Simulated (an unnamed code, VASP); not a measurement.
Given: the input of a run of the unnamed code on GaN.

input.yaml

```yaml
crystal:
  lattice:
    - [0.0, 2.135235, 2.135235]
    - [2.135235, 0.0, 2.135235]
    - [2.135235, 2.135235, 0.0]
  atoms:
    - { symbol: Ga, position: [0.0, 0.0, 0.0] }
    - { symbol: "N", position: [0.5, 0.5, 0.5] }
hamiltonian:
  xc: blyp
  pseudopotentials: { kind: paw }
  dispersion: d4
kpoints:
  mp_grid: { grid: [11, 11, 11] }
scf:
  occupations: { method: fermi_dirac, width: 0.05 }
output:
  forces: true
  stress: true
  eigenvalues: true
relax:
  f_tol: 0.01
  max_steps: 40
  cell: { stress_tol: 0.05 }
```

Potentials or basis: unnamed-code PAW.

Command:

```console
$ dft run input.yaml --threads 2 --pin off --max-ram 5632MiB --backend cpu --events-out ev --progress --plain --runs-dir out
```

Task: Translate it to VASP 6.6.1. Potentials there: VASP PAW PBE potentials, release 64 (Ga_d, N).

Result: As run (the cutoff follows the program's own potentials):

The input INCAR:

```
PREC     = Accurate       # precision mode
ENCUT    = 600            # plane-wave cutoff, eV
EDIFF    = 1E-7           # SCF threshold, eV
ISMEAR   = -1             # smearing method
SIGMA    = 0.05           # smearing width, eV
LREAL    = F              # projectors in reciprocal space
LASPH    = T              # aspherical terms in the spheres
NELM     = 60             # most SCF steps
ALGO     = Fast           # electronic algorithm
ISIF     = 3              # what is computed and relaxed
LWAVE    = F              # write WAVECAR
LCHARG   = F              # write CHGCAR
GGA      = B5             # functional
ALDAX    = 1.0          
AGGAX    = 1.0          
AGGAC    = 1.0          
ALDAC    = 0.0          
IVDW     = 13             # dispersion correction
VDW_S6   = 1.0          
VDW_S8   = 2.34076671   
VDW_A1   = 0.44488865   
VDW_A2   = 4.0933009    
IBRION   = 2              # ionic algorithm
NSW      = 40             # ionic steps
EDIFFG   = -0.01          # ionic threshold
```

The input KPOINTS:

```
regular mesh
0
Gamma
  11 11 11
```

POSCAR

```
GaN
1.0
    0.0000000000      2.1352350000      2.1352350000
    2.1352350000      0.0000000000      2.1352350000
    2.1352350000      2.1352350000      0.0000000000
Ga N
1 1
Direct
    0.0000000000      0.0000000000      0.0000000000
    0.5000000000      0.5000000000      0.5000000000
```

Potentials or basis: VASP PAW PBE potentials, release 64 (Ga_d, N).

Launch:

```sh
$ cat potpaw_PBE.64/Ga_d/POTCAR potpaw_PBE.64/N/POTCAR > POTCAR
$ mpirun -np 1 vasp_std > vasp.out
```

Both were run:

|  | VASP | unnamed code | unnamed code less VASP |
| --- | --- | --- | --- |
| gap on the k mesh at the Fermi level, each at its own relaxed structure (eV) | 0.64 | 0.65 | +0.012 |
| relaxed volume (Å³/atom) | 9.47 | 9.42 | -0.049 |
| relaxed cell length with the largest relative difference (Å) | 2.992 | 2.986 | -0.0051 |
| energy change over the relaxation (meV/atom) | -5 | -7 | -1.9 |

Caveats: the PAW data sets were made with another functional, which shifts forces and pressure a little (VASP); an odd mesh through Γ misses points on the zone boundary, where band edges often lie (VASP); odd divisions of the mesh miss points on the zone boundary, where band edges often lie, so the gap on the mesh can be too wide (unnamed code); the plane-wave basis is chosen anew once the cell has moved, so the energies of steps on either side of that aren't comparable (unnamed code); the pressure holds a Pulay correction of +0.7 GPa for the finite cutoff (unnamed code); the PAW data sets come from PBE, with cores solved anew for the run's functional, which leaves a small shift of forces and pressure (unnamed code).

Cost of the runs:

|  | unnamed code | VASP |
| --- | --- | --- |
| wall time | 5.8 s | not given |
| run on | 2 threads | 1 core |
| processor | Arm Neoverse V2 | Intel Xeon 6975P-C (Granite Rapids) |
| launch command | `dft run input.yaml --threads 2 --pin off --max-ram 5632MiB --backend cpu --events-out ev --progress --plain --runs-dir out` | `mpirun -np 1 vasp_std > vasp.out` |

Each run was timed once on a shared host, so it is rough. The unnamed code's time covers its whole relaxation, of 7 steps. The unnamed code was a development build. These times show the scale of the cost.
